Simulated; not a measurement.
Runs of the program on ZrS. It takes space group Fm-3m (No. 225, cubic). The conventional cell has a = 5.250 Å, b = 5.250 Å, c = 5.250 Å, α = 90.00°, β = 90.00°, γ = 90.00°. Zr (site symmetry m-3m) is surrounded by 6 S at 2.62 Å. Around S (site symmetry m-3m) lie 6 Zr at 2.62 Å.

```tsv
task	level	potentials or basis	spin	cell	k mesh	cutoff (eV)	smearing	driver	delta	points for each segment of the path	other keys	gap on the mesh (eV)	pressure (GPa)	largest force (eV/Å)
phonons	revPBE	PseudoDojo standard	off	as given	6 × 6 × 6	898	fermi-dirac 0.025 eV	calculator	0.01	-	-	-	0.4	-
single point	revPBE+D3(BJ)+ATM	JTH PAW	non-collinear, ferromagnetic start	atoms moved at random, drawn with an rms of 0.05 Å	7 × 7 × 7	990	methfessel-paxton 0.1 eV	calculator	-	-	-	-	-7.8	0.24
phonons	LDA	JTH PAW	off	as given	6 × 6 × 6	990	fermi-dirac 0.05 eV	calculator	0.02	-	scf.mixing.algorithm = broyden; scf.mixing.beta = 0.1	-	(a)	-
Wannier functions	BLYP+D4	NC or PseudoDojo by element	off	as given	9 × 9 × 9	898	cold 0.05 eV	chain	-	-	-	none	-	-
band structure	PBEsol	built-in PAW	SOC, no magnetisation	atoms moved at random, drawn with an rms of 0.15 Å	7 × 7 × 7	420	fermi-dirac 0.05 eV	-	-	14	-	none	-1.3	2.09
```

Q: Estimate the missing entries.

A: (a) -8.8.

Caveats: the potentials were made for another functional, which shifts forces and pressure (some runs); the starting moments weren't kept (some runs); the cell is more than 3 GPa from zero pressure, which shifts response properties (some runs); pairwise dispersion overbinds metals, which lowers pressure and volume (some runs); the PAW data sets come from PBE, with cores solved anew for the run's functional, which leaves a small shift of forces and pressure (some runs).

A k mesh can miss the band edges, and rows without SOC leave out spin-orbit coupling on Zr.

A gap of «none» marks a metal or a gap under the smearing width.

Run times: 5 timed runs behind this needed 6.5 s to 1.7 min of wall time each (median 36 s), on 2 threads of Arm Neoverse V1. Among them: PBEsol band structure with spin-orbit coupling (2 atoms), 32 s; revPBE phonon run, 36 s; LDA phonon run, 1.7 min. The times give a sense of scale, and aren't a controlled comparison. The hosts were shared, and the program was a development build.
